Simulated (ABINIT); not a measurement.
Input of an ABINIT 10.8.3 (patched build) run:

File run.abi:

```
# Pseudopotentials
pp_dirpath "./"
pseudos "41_Nb_13_1.5_1.7_pbe_n_v1.0.psp8, 05_B_3_1.5_1.7_pbe_n_v1.0.psp8"

# Structure
acell 3*1.0
rprim
     5.8316948206     0.0000000000     0.0000000000
    -2.9158474103     5.0503958618     0.0000000000
     0.0000000000     0.0000000000     6.2474345680
ntypat 2
znucl 41 5
natom 3
typat 1 2 2
xcart
     0.0000000000     0.0000000000     0.0000000000
     2.9158474106     1.6834652871     3.1237172840
    -0.0000000003     3.3669305747     3.1237172840

# Plane-wave basis
ecut 26.0

# k points
kptopt 1
ngkpt 4 4 3
nshiftk 1
shiftk 0.0 0.0 0.0

# Exchange and correlation
ixc -428
hyb_mixing_sr 0.05

# Bands and occupations
nband 14
occopt 3
tsmear 0.05 eV

# SCF cycle
nstep 60
toldfe 1.0e-7

# Output
iomode 3
prtwf 0
prteig 0
prtebands 0
prtden 1
prtvha 1
prtvclmb 1
prtpot 1
prtelf 1
```

Potentials or basis: SPMS NC PBE v1.0.

Command:

```console
$ mpirun --bind-to none -np 4 abinit run.abi > log 2>&1
```

Predict the pressure.

6.7 GPa.

What does it give for the band gap on the k mesh?

None (metal or under the smearing width).

Stress tensor (GPa, compression positive):
```
6.24 0.00 0.00
0.00 6.24 0.00
0.00 0.00 7.55
```

Caveat: the k mesh is coarse (spacing up to 0.63 Å⁻¹), so the values aren't converged, least of all with exact exchange; exact exchange is summed on a coarse mesh, which widens gaps by tenths of an eV; Libxc's HSE differs a little from that of other programs; the potentials were made for another functional, which shifts forces and pressure.

Time and hardware: a run of the HSE06 single point behind this (3 atoms in its input) took 2.6 min of wall time on 4 MPI ranks of Arm Neoverse V2. The host was shared with other jobs.
